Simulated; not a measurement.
ZnCdS2: balancing the decomposition

Method: DFT PBE, scalar-relativistic, plane waves, PAW. Settings: cutoff 420 eV, Γ-centred meshes spaced at most about 0.3 Å⁻¹ (2π included), Gaussian smearing. No spin polarisation.

The zero of energy is the elements' standard structures at the same level; no fitted shifts are applied.

All energies are static (0 K, no zero-point motion). The reference form of S is held partly by dispersion forces, which this level lacks.

A trial structure of ZnCdS2 (reached from: a cell proposed by chemical analogy; relaxed: space group P3m1 (No. 156), a = 4.006 Å, c = 6.624 Å) has a formation energy of -0.708 eV/atom. At its composition the lowest mixture among the elements and 10 reference phases computed alike (others may be missing) consists of these:

| phase | source | ΔE_f (eV/atom) |
| --- | --- | --- |
| CdS (P6_3mc) | COD | -0.660 |
| ZnS (F-43m) | COD | -0.822 |

Question: Write the balanced decomposition and find its energy per atom, per formula unit and per mole of formula units.

Answer: Balancing Zn, Cd and S gives ZnCdS2 → CdS + ZnS. The left side holds 4 atoms, and the products take 2/4 (CdS) and 2/4 (ZnS) of them. The mixture therefore lies at 2/4 × (-0.660) + 2/4 × (-0.822) = -0.741 eV/atom. The reaction energy is -0.741 − (-0.708) = -0.033 eV/atom. Times 4 atoms that is -0.132 eV per ZnCdS2, and times 96.485 it is -13 kJ per mole of ZnCdS2. Decomposition is downhill, so the trial structure is unstable against this mixture.
